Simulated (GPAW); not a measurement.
# BaHCl (P4/nmm) in GPAW: reference runs, part 2 of 2

GPAW 26.7.0. The steps go on from the part before.

## (3) Single point, PBE (atoms moved at random, drawn with an rms of 0.05 Å)

run.py

```python
from ase import Atoms
from ase.dft.bandgap import bandgap
from ase.io import write
from ase.units import GPa
from gpaw import GPAW, PW

atoms = Atoms(['Ba', 'Ba', 'Cl', 'Cl', 'H', 'H'],
              cell=[[4.408, 0.0, 0.0],
                    [0.0, 4.408, 0.0],
                    [0.0, 0.0, 7.202]],
              scaled_positions=[[0.503399, -0.008908, 0.784849],
                                [-0.001111, 0.494873, 0.219499],
                                [0.492851, -0.002965, 0.351104],
                                [0.002711, 0.49801, 0.65119],
                                [0.496338, 0.496641, 0.003788],
                                [0.000995, 0.00605, -0.000451]],
              pbc=True)

calc = GPAW(mode=PW(600),
            xc='PBE',
            kpts={'size': (6, 6, 4), 'gamma': True},
            occupations={'name': 'fermi-dirac', 'width': 0.05},
            nbands=33,
            convergence={'density': 1e-05, 'energy': 1e-05},
            maxiter=150,
            txt='gpaw.txt')
atoms.calc = calc
energy = atoms.get_potential_energy()
forces = atoms.get_forces()
stress = atoms.get_stress()
calc.write('gs.gpw')
write('result.traj', atoms)
print(f'Energy: {energy:.6f} eV')
print('Forces (eV/A):')
print(forces.round(4))
print('Stress (GPa):', (stress / GPa).round(3))
print('Fermi level:', round(calc.get_fermi_level(), 4), 'eV')
print(f'Gap: {bandgap(calc)[0]:.4f} eV, direct: {bandgap(calc, direct=True)[0]:.4f} eV')
```

Potentials or basis: GPAW PAW data sets (gpaw-data 1.2.1), pw.

The run is started by

```bash
$ OMP_NUM_THREADS=1 python run.py
```

gpaw.txt:

```text
__  _  _
 | _ |_)|_||  |
 |__||  | ||/\| - 26.7.0

Input parameters:
  mode=PW(ecut=600.0),
  convergence={'density': 1e-05, 'energy': 1e-05},
  kpts=MonkhorstPack(size=(6, 6, 4), gamma=True),
  maxiter=150,
  nbands=33,
  occupations=Occupations(name='fermi-dirac', width=0.05),
  xc=XC(name='PBE')

Diagonalizing LCAO Hamiltonian
Converting LCAO to pw mode
    .----------.
   /|          |
  / |     Ba   |
 H  |          |
 |  |          |
 | Cl          |
 |  |    Cl    |
 |  |          |
 |  |          |
 |  .--------Ba.
 | /    H     /
 |/          /
 *----------*

Atoms  # Å, Bohr magnetons
|   | symbol |         x |         y |         z |    initial magnetic moments |
|---|--------|-----------|-----------|-----------|-----------------------------|
| 0 |     Ba |  2.218983 | -0.039266 |  5.652482 | ( 0.0000,  0.0000,  0.0000) |
| 1 |     Ba | -0.004897 |  2.181400 |  1.580832 | ( 0.0000,  0.0000,  0.0000) |
| 2 |     Cl |  2.172487 | -0.013070 |  2.528651 | ( 0.0000,  0.0000,  0.0000) |
| 3 |     Cl |  0.011950 |  2.195228 |  4.689870 | ( 0.0000,  0.0000,  0.0000) |
| 4 |      H |  2.187858 |  2.189194 |  0.027281 | ( 0.0000,  0.0000,  0.0000) |
| 5 |      H |  0.004386 |  0.026668 | -0.003248 | ( 0.0000,  0.0000,  0.0000) |

Unit cell  # Å
| periodic |        x |        y |        z |  lengths |    angles |
|----------|----------|----------|----------|----------|-----------|
|      yes | 4.408000 | 0.000000 | 0.000000 | 4.408000 | 90.000000 |
|      yes | 0.000000 | 4.408000 | 0.000000 | 4.408000 | 90.000000 |
|      yes | 0.000000 | 0.000000 | 7.202000 | 7.202000 | 90.000000 |

Number of symmetries: 1
Symmetry operations  # r_c * U_cc + t_c -> r_c
|   | kind |            matrix            |
|---|------|------------------------------|
| 0 |  E   |  1, 0, 0,  0, 1, 0,  0, 0, 1 |

BZ-sampling:
  Number of BZ points: 144
  Number of IBZ points: 76

  Monkhorst-Pack size: [6, 6, 4]
  Monkhorst-Pack shift: [0.08333333333333333, 0.08333333333333333, 0.125]

K-points  # in reciprocal-cell coordinates
|     |                                coordinates |     weight |
|-----|--------------------------------------------|------------|
|   0 | (  0.00000000,   0.00000000,   0.00000000) | 0.00694444 |
|   1 | (  0.00000000,   0.00000000,   0.25000000) | 0.01388889 |
|   2 | (  0.00000000,   0.00000000,   0.50000000) | 0.00694444 |
|   3 | (  0.00000000,   0.16666667,  -0.25000000) | 0.01388889 |
|   4 | (  0.00000000,   0.16666667,   0.00000000) | 0.01388889 |
|   5 | (  0.00000000,   0.16666667,   0.25000000) | 0.01388889 |
|   6 | (  0.00000000,   0.16666667,   0.50000000) | 0.01388889 |
|   7 | (  0.00000000,   0.33333333,  -0.25000000) | 0.01388889 |
|   8 | (  0.00000000,   0.33333333,   0.00000000) | 0.01388889 |
|   9 | (  0.00000000,   0.33333333,   0.25000000) | 0.01388889 |
[... 90 lines left out ...]
    | kind |    occ | energy [eV] | rcut [Å] |
    |------|--------|-------------|----------|
    |   1s |  1.000 |      -6.494 |    0.476 |
    |    s |        |      20.717 |    0.476 |
    |    p |        |       0.000 |    0.476 |

    Using partial waves for H as LCAO basis

Reference energy: -467690.564138  # eV

eigensolver:
  PPCG
  Converge bands: occupied
  niter=2

density mixing:
  MSR1-Mixer
  Pratt-step length: 0.05
  Maximum mixing coefficient: 0.75
  Old densities: 10
  SVD Regularization: 0.005
  Good broyden scale: 1.0
  Trust region scale: 1.0
  Backstep threshold: 4.0
  History deletion threshold: 6.0
  Fourier metric: weight=20.0, sigma=0.015

occupation numbers:
  Fermi-Dirac:
    width: 0.0500  # eV

poisson solver:
  ecut: 4800.0  # eV

xc functional:
  name: PBE with 2 nearest neighbor stencil

convergence criteria:
[... 6 lines left out ...]
|iter     | |      energy | eigst |  dens |
|---------|-|-------------|-------|-------|
|iter:   1| |  -24.983162 | -0.10 |       |
|iter:   2| |  -24.766646 | -2.13 | -1.12 |
|iter:   3| |  -23.582800 | -1.74 | -1.16 |
|iter:   4| |  -23.589179 | -2.83 | -1.68 |
|iter:   5| |  -23.592103 | -3.70 | -2.04 |
|iter:   6| |  -23.594931 | -4.61 | -2.34 |
|iter:   7| |  -23.594982 | -6.00 | -3.26 |
|iter:   8| |  -23.594987c| -7.12 | -3.82 |
|iter:   9| |  -23.594988c| -8.11c| -4.29 |
|iter:  10| |  -23.594988c| -8.05c| -4.91 |
|iter:  11| |  -23.594988c| -8.79c| -5.53c|

Converged in 11 steps
Energy contributions relative to reference atoms: (reference = -467690.564138)

Energy contributions:
  Kinetic:          23.228846
  Coulomb:         -21.777158
  Zero:             -0.041925
  External:          0.000000
  Xc:              -25.004750
  Entropy:          -0.000000
  Spinorbit:         0.000000
  ----------------------------
  Free energy:     -23.594988
  Extrapolated:    -23.594988

dipole moment: (8.163478, 39.507636, 0.295477)  # |e|*Ang

Fermi level: 5.980
Eigenvalues  # (at kpt = [0.000, 0.000, 0.000])
| band index |      eig [eV] | occ [0-2] |
|------------|---------------|-----------|
|          0 |       -21.751 |     2.000 |
|        ... |               |           |
|         10 |         1.263 |     2.000 |
|         11 |         1.625 |     2.000 |
|         12 |         1.627 |     2.000 |
|         13 |         1.985 |     2.000 |
|         14 |         2.187 |     2.000 |
|         15 |         2.189 |     2.000 |
[... 8 lines left out ...]
|         24 |         9.881 |     0.000 |
|         25 |        10.678 |     0.000 |
|        ... |               |           |
|         32 |        15.508 |     0.000 |

Gap: 3.242 eV
Transition (v -> c):
  (s=0, k=2, n=17, [0.00, 0.00, 0.50]) -> (s=0, k=2, n=18, [0.00, 0.00, 0.50])
No difference between direct/indirect transitions

Forces  # eV/Ang
|        x |        y |        z |
|----------|----------|----------|
| -0.03993 |  0.09791 |  0.47458 |  # Ba   0
| -0.03181 |  0.05440 | -0.50854 |  # Ba   1
|  0.06374 | -0.01052 | -0.07683 |  # Cl   2
| -0.02129 | -0.03542 |  0.11081 |  # Cl   3
|  0.03279 | -0.01592 | -0.02673 |  # H    4
| -0.00352 | -0.09041 |  0.02673 |  # H    5

Stress tensor  # eV/Ang^3
|         x |         y |         z |
|-----------|-----------|-----------|
| -0.003300 |  0.000010 | -0.000581 |
|  0.000010 | -0.003391 |  0.000152 |
| -0.000581 |  0.000152 | -0.008228 |

# Writing to gs.gpw (mode='')
```

stdout:

```text
Energy: -23.594988 eV
Forces (eV/A):
[[-0.0399  0.0979  0.4746]
 [-0.0318  0.0544 -0.5085]
 [ 0.0637 -0.0105 -0.0768]
 [-0.0213 -0.0354  0.1108]
 [ 0.0328 -0.0159 -0.0267]
 [-0.0035 -0.0904  0.0267]]
Stress (GPa): [-0.529 -0.543 -1.318  0.024 -0.093  0.002]
Fermi level: 5.9798 eV
Gap: 3.2424 eV, direct: 3.2424 eV
```

Wall time 2.8 min (1 thread of Arm Neoverse V2, shared host); peak memory 0.46 GiB.

Results:

* Free energy: -23.5950 eV
* Pressure: 0.8 GPa
* Largest force: 0.512 eV/Å
* Band gap on the k mesh: 3.24 eV, direct

Forces in eV/Å, atoms in the order of the input:
```
Ba  -0.040  0.098  0.475
Ba  -0.032  0.054 -0.509
Cl   0.064 -0.011 -0.077
Cl  -0.021 -0.035  0.111
H    0.033 -0.016 -0.027
H   -0.004 -0.090  0.027
```

Levels at points of the mesh, in eV from the valence-band top:
```tsv
k point	band 14	band 15	band 16	band 17	band 18	band 19	band 20	band 21	band 22	band 23
(0.00, 0.00, 0.00)	-2.08	-1.88	-1.88	-0.85	-0.22	3.83	4.46	4.92	5.01	5.13
(0.00, 0.00, 0.50)	-2.46	-1.87	-1.86	-0.18	0.00	3.24	4.26	5.29	5.30	6.13
(0.00, 0.50, 0.00)	-2.49	-2.17	-2.17	-0.29	-0.25	4.85	4.86	5.20	5.22	5.55
(0.00, 0.50, 0.50)	-2.51	-2.25	-2.24	-0.09	-0.05	4.93	4.95	5.82	5.84	6.11
(0.50, 0.00, 0.00)	-2.48	-2.20	-2.15	-0.28	-0.25	4.85	4.87	5.19	5.21	5.54
(0.50, 0.00, 0.50)	-2.49	-2.27	-2.23	-0.07	-0.05	4.91	4.98	5.82	5.84	6.10
(0.50, 0.50, 0.00)	-2.33	-1.96	-1.96	-0.28	-0.28	4.35	4.37	7.00	7.01	7.14
(0.50, 0.50, 0.50)	-2.56	-1.95	-1.95	-0.26	-0.26	5.29	5.32	6.04	6.04	7.35
```

Caveat: spin-orbit coupling is left out, which moves the levels of the heavy elements. A k mesh can miss the band edges.
